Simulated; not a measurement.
# Run times of several calculations on SrPd3O4

Cell: 16 atoms, space group Pm-3n, a = 5.850 Å, b = 5.850 Å, c = 5.850 Å, α = 90.00°, β = 90.00°, γ = 90.00°.

All runs are DFT with the program on 1 thread of Intel Xeon Platinum 8375C CPU @ 2.90GHz (Ice Lake) (x86_64; 16 cores open to the job, memory cap 3.0 GiB, no GPU), a shared host.

Task: Rank the runs by wall time, shortest first.
A. single point, r2SCAN, gradients read without the response of the cores, 500 eV, 6×6×6 k-points, smearing 0.05 eV
B. single point, PBE, gradients read without the response of the cores, 420 eV, 4×4×4 k-points, smearing 0.02 eV
C. single point, PBE, gradients read without the response of the cores, 420 eV, 6×6×6 k-points, smearing 0.05 eV
D. single point, PBE with spin–orbit coupling, gradients read without the response of the cores, 420 eV, 6×6×6 k-points, smearing 0.05 eV

Result: B (12 s, 0.59 GiB), C (26 s, 0.68 GiB), A (44 s, 1.1 GiB), D (3.4 min, 1.7 GiB).
